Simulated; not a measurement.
A plane-wave DFT run (scalar-relativistic PAW potentials unless the input names others): input and command.

```yaml
crystal:
  lattice:
    - [2.863070668, 1.6529946209, 2.356300366]
    - [-2.863070668, 1.6529946209, 2.356300366]
    - [0.0, -3.3059892418, 2.356300366]
  atoms:
    - { symbol: Ba, position: [0.0049545184, 0.0049545184, 0.0049545184] }
    - { symbol: Ti, position: [0.5191875185, 0.5191875185, 0.5191875185], spin: 1.0 }
    - { symbol: O, position: [0.4883938476, 0.4883938476, 0.977770268] }
    - { symbol: O, position: [0.4883938476, 0.977770268, 0.4883938476] }
    - { symbol: O, position: [0.977770268, 0.4883938476, 0.4883938476] }
basis:
  ecutwfc: "120 eV"
kpoints:
  mp_grid: { grid: [6, 6, 6] }
hamiltonian:
  xc: pbe
  hubbard: { sites: [{ species: Ti, l: d, u_eff: 4.0 }] }
scf:
  occupations: { method: gaussian, width: 0.02 }
  max_iter: 75
output:
  forces: true
  eigenvalues: true
  stress: true
magnetization:
  spin_polarized: true
```

```bash
dft run input.yaml --threads 1 --pin off --max-ram 2560MiB --backend cpu --events-out ev --progress --plain --runs-dir out
```

Abridged log:
```
Ba: projections on atomic orbitals take those of the free atom [Kr 4d10] 5s2 5p6 6s2, of charge +0.00 (hamiltonian.pseudopotentials.projection_atoms); the dataset's partial waves leave at most 9.7e-6 of an orbital's norm unspanned inside its sphere
Ti: projections on atomic orbitals take those of the free atom [Ne] 3s2 3p6 3d2 4s2, of charge +0.00 (hamiltonian.pseudopotentials.projection_atoms); the dataset's partial waves leave at most 4.1e-7 of an orbital's norm unspanned inside its sphere
O: projections on atomic orbitals take those of the free atom [He] 2s2 2p4, of charge +0.00 (hamiltonian.pseudopotentials.projection_atoms); the dataset's partial waves leave at most 1.9e-8 of an orbital's norm unspanned inside its sphere
Pseudopotentials: kind: paw
Pseudopotential: Ba, paw, valence charge 10, recommended cutoff 420 eV (normal)
Pseudopotential: Ti, paw, valence charge 12, recommended cutoff 420 eV (normal)
Pseudopotential: O, paw, valence charge 6, recommended cutoff 420 eV (normal)
Functional definition: PBE
Crystal: 5 atoms, lattice volume = 66.909 Å³
Basis set: ecut = 120 eV, 203 PW (Γ), exchange–correlation on 30×30×30 points (8 copies of the dense FFT grid, shifted against one another)
Bands: 26, of which v1, the nominal top of the filled ones, is band 20 counted from 1 (19 counted from 0)
Symmetry: 6 space group operations
Space group: R3m (ITA 160), of the structure as read, at distance tolerance 4.1e-5 Å
Magnetic group: BNS 160.65 (UNI 1295), of the structure as read, at distance tolerance 4.1e-5 Å
k-points: 32 of 216 (time reversal used)
Initial density: superposition of atomic densities (chi_scale 0.1, normalization cell, long waves kept (reshape's long-wave potential 0.00 eV rms))
Starting moments: Σ|m| = 1 μB on 1 of 5 sites
Initial wavefunctions: pseudopotential atomic-orbital guess
Functional: x = pbe(κ = 0.804, μ = 0.21951497), c = pbe(β = 0.06672455)
SCF iter   1: F=—  HF=-10039.089542 eV  |F-HF|=—  |Δ(HF+E_count)|=         —  Δρ=2.45e-1 (↑2.45e-1 ↓2.18e-1) dr2=9.24e1  dr2_m=6.51e-1  M=0.018 μB ∫|m|=0.254 μB  β_m=0.30  ethr=3.10e-3  ⟨swp⟩=6.7  Hψ=8302  notcnv=0
spin=Collinear: Kerker preconditioning applied to the charge; magnetization (m = ρ↑ − ρ↓) channel mixes plain (no charge-response kernel on spin).
SCF iter   2: F=—  HF=-10015.530726 eV  |F-HF|=—  |Δ(HF+E_count)|=    2.36e1  Δρ=1.68e-1 (↑1.68e-1 ↓1.47e-1) dr2=3.91e1  dr2_m=3.36e-1  M=0.000 μB ∫|m|=0.189 μB  β_m=0.30  ethr=3.10e-3  ⟨swp⟩=2.1  Hψ=3755  notcnv=0  defer=92
spin=Collinear: Resta preconditioning applied to the charge; magnetization (m = ρ↑ − ρ↓) channel mixes plain (no charge-response kernel on spin).
SCF iter   3: F=—  HF=-9996.302075 eV  |F-HF|=—  |Δ(HF+E_count)|=    1.92e1  Δρ=4.99e-2 (↑4.99e-2 ↓3.01e-2) dr2=3.31e0  dr2_m=1.51e-1  M=0.000 μB ∫|m|=0.153 μB  β_m=0.30  ethr=3.10e-3  ⟨swp⟩=4.1  Hψ=5150  notcnv=0  defer=102
SCF iter   4: F=—  HF=-9995.054202 eV  |F-HF|=—  |Δ(HF+E_count)|=    1.25e0  Δρ=1.65e-2 (↑1.65e-2 ↓1.47e-2) dr2=3.65e-1  dr2_m=6.70e-2  M=0.000 μB ∫|m|=0.168 μB  β_m=0.30  ethr=3.10e-3  ⟨swp⟩=3.9  Hψ=4649  notcnv=0  defer=114
SCF iter   5: F=—  HF=-9995.068909 eV  |F-HF|=—  |Δ(HF+E_count)|=   1.47e-2  Δρ=9.31e-3 (↑7.27e-3 ↓9.31e-3) dr2=3.73e-2  dr2_m=3.36e-2  M=0.000 μB ∫|m|=0.156 μB  β_m=0.30  ethr=9.12e-4  ⟨swp⟩=2.7  Hψ=2880  notcnv=0  defer=114
SCF iter   6: F=—  HF=-9995.106492 eV  |F-HF|=—  |Δ(HF+E_count)|=   3.76e-2  Δρ=6.40e-3 (↑6.40e-3 ↓5.76e-3) dr2=1.28e-2  dr2_m=1.83e-2  M=0.000 μB ∫|m|=0.126 μB  β_m=0.30  ethr=9.32e-5  ⟨swp⟩=2.5  Hψ=2340  notcnv=0  defer=112
Mixer restart at iter 6: flushing history
spin-set hold released at iteration 6 (site moments contracting): the magnetisation degrees of freedom join the quasi-Newton model from the next iteration; the mixer history was flushed
SCF iter   7: F=—  HF=-9995.119855 eV  |F-HF|=—  |Δ(HF+E_count)|=   1.34e-2  Δρ=4.59e-3 (↑4.59e-3 ↓4.46e-3) dr2=7.57e-3  dr2_m=9.96e-3  M=0.000 μB ∫|m|=0.105 μB  β_m=0.65  ethr=3.19e-5  ⟨swp⟩=2.0  Hψ=1924  notcnv=0  defer=112
SCF iter   8: F=—  HF=-9995.138255 eV  |F-HF|=—  |Δ(HF+E_count)|=   1.84e-2  Δρ=7.17e-4 (↑7.17e-4 ↓5.49e-4) dr2=3.21e-4  dr2_m=1.70e-4  M=0.000 μB ∫|m|=0.028 μB  β_m=0.76  ethr=1.89e-5  ⟨swp⟩=2.9  Hψ=2806  notcnv=0  defer=114
SCF iter   9: F=—  HF=-9995.138624 eV  |F-HF|=—  |Δ(HF+E_count)|=   3.69e-4  Δρ=2.79e-4 (↑2.79e-4 ↓2.49e-4) dr2=1.59e-5  dr2_m=3.81e-5  M=0.000 μB ∫|m|=0.013 μB  β_m=0.88  ethr=8.03e-7  ⟨swp⟩=2.3  Hψ=2490  notcnv=0  defer=112
SCF iter  10: F=—  HF=-9995.138732 eV  |F-HF|=—  |Δ(HF+E_count)|=   1.08e-4  Δρ=6.86e-5 (↑6.86e-5 ↓4.14e-5) dr2=1.44e-6  dr2_m=1.75e-6  M=0.000 μB ∫|m|=0.003 μB  β_m=0.94  ethr=3.97e-8  ⟨swp⟩=2.1  Hψ=2947  notcnv=0  defer=111
SCF iter  11: F=—  HF=-9995.138736 eV  |F-HF|=—  |Δ(HF+E_count)|=   4.23e-6  Δρ=1.34e-5 (↑5.42e-6 ↓1.34e-5) dr2=1.97e-7  dr2_m=2.43e-8  M=0.000 μB ∫|m|=0.000 μB  β_m=0.97  ethr=3.60e-9  ⟨swp⟩=2.0  Hψ=2701  notcnv=0  defer=111
SCF iter  12: F=-9995.138737 eV  HF=-9995.138737 eV  |F-HF|=5.15e-9  |Δ(HF+E_count)|=   5.88e-8  Δρ=2.34e-6 (↑2.34e-6 ↓1.75e-6) dr2=6.61e-9  dr2_m=9.46e-10  M=0.000 μB ∫|m|=0.000 μB  β_m=0.98  ethr=2.50e-10  ⟨swp⟩=9.6  Hψ=7107  notcnv=0
SCF iter  13: F=-9995.138737 eV  HF=-9995.138737 eV  |F-HF|=3.09e-11  |Δ(HF+E_count)|=   7.49e-9  Δρ=3.87e-7 (↑3.87e-7 ↓3.26e-7) dr2=3.61e-10  dr2_m=4.03e-12  M=0.000 μB ∫|m|=0.000 μB  ethr=1.65e-11  ⟨swp⟩=1.0  Hψ=4537  notcnv=0
SCF 1 converged in 13 iterations: F = -9995.138737 eV  dr2 = 3.61e-10
WARN: the starting moments were not kept: the SCF closed with an absolute magnetisation of 4.4e-6 μB, where they sum to 1 μB in size (1 site). That is at most 0.1 of that sum. Measured as dr2_m measures the in/out step, that magnetisation stands 2.2e-12 eV from none, at or under the dr2_threshold of 1.0e-7 eV: it is no larger than a step whose dr2_m would equal this threshold. The system may hold no moment; this SCF shows only that its start led to no more than that. To try another start: raise the starting moments (crystal.atoms[].spin, magnetization.per_species, magnetization.initial_magneti ...
SCF converged after 13 iterations
Magnetization: 0.0000 μB (20.0000 up, 20.0000 down)
Absolute magnetization: 0.0000 μB (∫|ρ↑−ρ↓|, with the PAW one-centre terms)
Spin contamination: 0.0000 ħ² per cell (⟨S²⟩ above its minimum at these occupations)
Per-site moments (μB) at R_I (Å): [(-3.37561714e-8, 1.14853123), (8.03303911e-7, 0.77089644), (-5.08793828e-7, 0.77089644), (-5.08793828e-7, 0.77089644), (-5.08793828e-7, 0.77089644)]
Free energy (F): -9995.138737 eV
Harris-Foulkes:  -9995.138737 eV  (|F-HF|=3.09e-11)
Internal energy: -9995.138737 eV  (E = F + TS)
E sigma→0 (E₀):  -9995.138737 eV
Fermi energy:    12.391882 eV
--- Forces (eV/Å), atoms counted from 1 ---
  atom   1  Ba     0.00000000     0.00000000    -0.94088097
  atom   2  Ti     0.00000000     0.00000000     8.26004085
  atom   3  O      0.00000000     2.68516934    -2.43810184
  atom   4  O      2.32542487    -1.34258467    -2.43810184
  atom   5  O     -2.32542487    -1.34258467    -2.43810184
--- Stress (GPa, compression-positive) ---
      -16.187533       0.000000       0.000000
        0.000000     -16.187533       0.000000
        0.000000       0.000000      -9.303625
  P = ⅓ Tr σ = -13.8929 GPa (-138.929 kbar)
Occupation matrices written to <dir>
```

Q: What is wrong with this input?

A: The fault is a cutoff far too low (basis.ecutwfc: 420 → "120 eV", the first being the value of the sound run). Setting it back cures it. The log, from which this was withheld above, says: «Warning: basis.ecutwfc = 120 eV is below the records' recommended 420 eV, and the density's cutoff is lower with it unless basis.ecutrho_ratio is high enough to keep the records' density cutoff: compare with a run at a higher cutoff» The run converged all the same, with an energy at zero smearing 32.2 eV/atom above the reference's, pressure -13.89 GPa, largest force 8.260 eV/Å, gap on the mesh 2.59 eV, so convergence alone doesn't show that an input is right. A reference run from the same start on usual settings converged with pressure 1.33 GPa, largest force 0.461 eV/Å, gap on the mesh 2.99 eV.

Time: 7.4 s on 1 thread of Arm Neoverse V1, with other jobs on the host, peak memory 0.31 GiB.